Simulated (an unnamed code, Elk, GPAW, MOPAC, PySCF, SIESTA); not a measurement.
# The equilibrium volume of CdS

**What was measured.** The equilibrium volume of CdS (Hawleyite) (F-43m) is reported as 24.71 Å³/atom at 300 K (a printed reference work). The runs below try to reproduce it.

```cif
data_structure
_symmetry_space_group_name_H-M 'F-43m'
_symmetry_Int_Tables_number 216
_cell_length_a 5.8330
_cell_length_b 5.8330
_cell_length_c 5.8330
_cell_angle_alpha 90.000
_cell_angle_beta 90.000
_cell_angle_gamma 90.000
_cell_volume 198.46
loop_
_atom_site_label
_atom_site_type_symbol
_atom_site_symmetry_multiplicity
_atom_site_Wyckoff_symbol
_atom_site_fract_x
_atom_site_fract_y
_atom_site_fract_z
_atom_site_occupancy
Cd1 Cd 4 a 0.00000 0.00000 0.00000 1
S1 S 4 c 0.25000 0.25000 0.25000 1
```

| rung | level | program and potentials | cutoff (eV) | k mesh | smearing | core time | chip | equilibrium volume (Å³/atom) | miss | notes |
| --- | --- | --- | --- | --- | --- | --- | --- | --- | --- | --- |
| GGA | PBE | unnamed code, unnamed-code PAW (earlier soft set) | 420 | 8 × 8 × 8 | fermi-dirac 0.05 | 11 s | Intel Xeon | 26.03 | +5.3 % | - |
| tight binding or semi-empirical | PM7 | MOPAC, the method's own minimal valence basis | - | 1 × 1 × 1 | none | - | Arm Neoverse V1 | 25.86 | +4.7 % | coarse mesh; Γ point of a 3 × 3 × 3 supercell |
| GGA | PBEsol | GPAW, PAW data sets generated for this functional | 600 | 8 × 8 × 8 | fermi-dirac 0.05 | - | Intel Xeon Platinum 8259CL Skylake/Cascade Lake | 24.63 | -0.3 % | - |
| GGA | PBEsol | SIESTA, files PseudoDojo sr-pbesol-0.4.1-standard, DZP (energy shift 0.003 Ry; two zetas on semicore shells) | - | 8 × 8 × 8 | fermi-dirac 0.05 | - | Intel Xeon Skylake/Cascade Lake | 24.82 | +0.4 % | atomic basis |
| LDA | LDA | Elk, all-electron APW+lo, large basis | - | 8 × 8 × 8 | fermi-dirac 0.05 | - | Intel Xeon Skylake/Cascade Lake | 23.86 | -3.4 % | - |
| LDA | LDA | PySCF, DZVP-MOLOPT-SR/GTH-PBE (potentials made for PBE) | - | 3 × 3 × 3 | fermi-dirac 0.05 | - | Intel Xeon Skylake/Cascade Lake | 25.06 | +1.4 % | coarse mesh; atomic basis; potentials made for PBE |
| GGA | PBEsol | PySCF, DZVP-MOLOPT-SR/GTH-PBE (potentials made for PBE) | - | 3 × 3 × 3 | fermi-dirac 0.05 | - | Intel Xeon Skylake/Cascade Lake | 25.67 | +3.9 % | coarse mesh; atomic basis; potentials made for PBE |

Times are single runs on shared hosts, so they are rough; meshes, cutoffs and the tasks' sizes weigh on the time. Task: equation of state. All rows: no spin polarisation. Smearing widths are in eV. Meshes differ between rows, which moves values too. Meshes are those of the run's cell of 2 atoms unless a note names another. Misses use the values as printed. Runs on faulty files, with rough fits or with known faults for this quantity aren't shown. No row holds spin-orbit coupling.

By rung: LDA 23.86; GGA 24.63 to 26.03; tight binding or semi-empirical on coarse meshes 25.86; LDA on coarse meshes 25.06; GGA in atomic bases 24.82; GGA on coarse meshes 25.67 (Å³/atom). Measured: 24.71 Å³/atom at 300 K (a printed reference work). Closest, coarse meshes and atomic bases left aside, is PBEsol with GPAW, PAW data sets generated for this functional (-0.3 %), and PBE misses by +5.3 % on plain settings. The runs are for a static lattice, while measurements hold temperature and zero-point motion.
